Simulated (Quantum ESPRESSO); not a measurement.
**AlP under changes of volume**

One of the cells (20.246 Å³/atom); the others are scaled copies at fixed shape and fractional positions:

```
CELL_PARAMETERS angstrom
0.00000 2.72550 2.72550
2.72550 0.00000 2.72550
2.72550 2.72550 0.00000
ATOMIC_POSITIONS crystal
P 0.75000 0.75000 0.75000
Al 0.00000 0.00000 0.00000
```

| Property | Result |
| --- | --- |
| Program | Quantum ESPRESSO 7.5 |
| Functional | PBE |
| Potentials or basis | SSSP 1.3 efficiency PBE |
| Cutoff | 748 eV |
| Density cutoff | 5987 eV |
| k mesh | 8 × 8 × 8 |
| Occupations | fermi-dirac, width 0.05 eV |
| Spin | no spin polarisation |

```tsv
volume (Å³/atom)	energy over the lowest point (meV/atom)	pressure (GPa)	gap on the mesh (eV)
19.031	49.73	9.3	1.44
19.436	?	?	?
19.841	14.50	4.7	1.53
20.246	5.05	2.8	1.57
20.651	0.37	1.0	1.61
21.056	0.00	-0.7	1.65
21.461	3.52	-2.1	1.68
```

Problem. What does the run at 19.436 Å³/atom give?

Solution. Energy over the lowest point 29.20 meV/atom; pressure 6.9 GPa; gap on the mesh 1.49 eV.

Worked out: A Birch-Murnaghan fit of order 3 (a polynomial in V^(-2/3)) to the other rows has its minimum at 20.89 Å³/atom with B0 = V·E''(V) = 83 GPa and B' = 4.1. It gives 29.20 meV/atom at 19.436 Å³/atom, against the run's 29.20, and -dE/dV = 6.9 GPa, against 6.9. A straight line through the other rows of the gap, of slope 2.01 eV per unit of ln V, gives 1.49 eV, against the run's 1.49.

Energies are extrapolated to zero smearing.

A mesh can miss the band edges.

Timing: 7 timed runs behind this (PBE single point; inputs of 2 atoms) took 12 to 25 s of wall time each (median 16 s), on one thread of Intel Xeon 6975P-C (Granite Rapids). Launch command: `OMP_NUM_THREADS=1 pw.x -in pw.in > pw.out`. The hosts were shared, so the times are rough.
